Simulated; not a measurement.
A crystal relaxed with r2SCAN has space group P-6m2 (No. 187) and a = 5.291 Å, c = 4.794 Å.

```
atom  site       x       y       z
  Rb    1c  0.3333  0.6667  0.0000
  Xx    1f  0.6667  0.3333  0.5000
   C    1b  0.0000  0.0000  0.5000
   O    3k  0.1407  0.2813  0.5000
   F    1e  0.6667  0.3333  0.0000
```

r2SCAN gives an indirect gap of 4.770 eV, from A to Γ; the least direct gap is 4.773 eV at Γ. Least and direct gap differ so little that the kind isn't settled. The HSE06 gap is indirect, 5.958 eV (A to Γ), below the direct gap of 5.961 eV at Γ. Least and direct gap differ so little that the kind isn't settled. Meshes: r2SCAN 6×6×6, HSE06 6×6×4. r2SCAN's ε∞ is 2.4 along x and y, 2.1 along z.

**Question.** Which element is Xx?
A. Ca
B. Ba
C. Sr
D. Be

**Answer.** C. Xx is Sr: a 7-atom cell of RbSrCO3F from a published structure. Rb has 6 O at 2.98 Å and 3 F at 3.05 Å; Sr has 2 F at 2.40 Å and 6 O at 2.66 Å; C has 3 O at 1.29 Å; O has 1 C at 1.29 Å and 2 Sr at 2.66 Å and 2 Rb at 2.98 Å; F has 2 Sr at 2.40 Å and 3 Rb at 3.05 Å.

No spin polarisation; the structure comes from an open crystallographic database, the properties from the calculation.

The meshes of the hybrids are coarse, so their gaps aren't converged to the digits shown.

For a response run the program warns that the ground state's bands aren't all converged, so ε∞ carries an extra error.
